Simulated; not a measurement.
The system is GdAl2.

```xyz
6
Lattice="0.0000 3.9422 3.9422 3.9422 0.0000 3.9422 3.9422 3.9422 0.0000" Properties=species:S:1:pos:R:3 pbc="T T T"
Gd    1.9711    1.9711    1.9711
Gd    0.0000    0.0000    0.0000
Al    2.9566    2.9566    4.9277
Al    2.9566    4.9277    2.9566
Al    4.9277    2.9566    2.9566
Al    4.9277    4.9277    4.9277
```

The cell comes from a database or a generator and needn't be the stable form of this composition.

Base run:

| Item | Value |
| --- | --- |
| Program | unnamed code |
| Functional | PBE |
| Potentials or basis | built-in PAW |
| Cutoff | 420 eV (not typed: the program's choice for these potentials) |
| k mesh | 6 × 6 × 6 |
| Occupations | fermi-dirac, width 0.05 eV |
| Spin | no spin polarisation |

Its results: band gap on the k mesh none (metal or under the smearing width); pressure -1.1 GPa.

The run is repeated on the same cell with these changes: spin from no spin polarisation to collinear spin, ferromagnetic start. What comes out?

Band gap on the k mesh none (metal or under the smearing width); pressure 0.8 GPa; net moment 14.70 μB per cell; site moments Gd +7.15; Al -0.02 μB.

Caveats: without U or exact exchange the f levels are misplaced, which can close gaps and shift moments and volumes; spin-orbit coupling is left out, which moves the levels of the heavy elements (some runs).

Run times: of two timed runs behind this (PBE single point; inputs of 6 atoms), the shorter took 2.2 s of wall time and the longer 6.8 s, on 2 threads of Arm Neoverse V2. Launch command: `dft run input.yaml --threads 2 --pin off --max-ram 5632MiB --backend cpu --events-out ev --progress --plain --runs-dir out`. The hosts were shared, so the times are rough. The program was a development build.
